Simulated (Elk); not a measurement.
## CaO under changes of volume

One of the cells (13.886 Å³/atom); the others are scaled copies at fixed shape and fractional positions:

```
CELL_PARAMETERS angstrom
0.00000 2.40356 2.40356
2.40356 0.00000 2.40356
2.40356 2.40356 0.00000
ATOMIC_POSITIONS crystal
Ca 0.00000 0.00000 0.00000
O 0.50000 0.50000 0.50000
```

The cell is a database's computed one.

| Quantity | Value |
| --- | --- |
| Program | Elk 11.2.3 (patched build) |
| Functional | PBE |
| Potentials or basis | APW+lo converged |
| rgkmax | 10 |
| k mesh | 10 × 10 × 10 |
| Occupations | fermi-dirac, width 0.05 eV |
| Spin | no spin polarisation |

```csv
volume (Å³/atom),energy over the lowest point (meV/atom),gap on the mesh (eV)
13.052,28.60,3.63
13.330,14.72,3.64
13.608,5.63,3.65
13.886,0.86,3.65
14.163,0.00,3.66
14.441,?,?
14.719,8.39,3.66
```

Q: What does the run at 14.441 Å³/atom give?

A: Energy over the lowest point 2.62 meV/atom; gap on the mesh 3.66 eV.

Worked out: A Birch-Murnaghan fit of order 3 (a polynomial in V^(-2/3)) to the other rows has its minimum at 14.09 Å³/atom with B0 = V·E''(V) = 105 GPa and B' = 4.3. It gives 2.61 meV/atom at 14.441 Å³/atom, against the run's 2.62. A straight line through the other rows of the gap, of slope 0.251 eV per unit of ln V, gives 3.66 eV, against the run's 3.66.

Energies are extrapolated to zero smearing.

A mesh can miss the band edges.

Time and hardware: 7 timed runs behind this (PBE equation of state; inputs of 2 atoms) took 12 to 13 s of wall time each (median 13 s), on 4 threads of AMD EPYC 9R45 (Zen 5). Launch command: `OMP_NUM_THREADS=4 elk`. The hosts were shared with other jobs, which can slow a run.
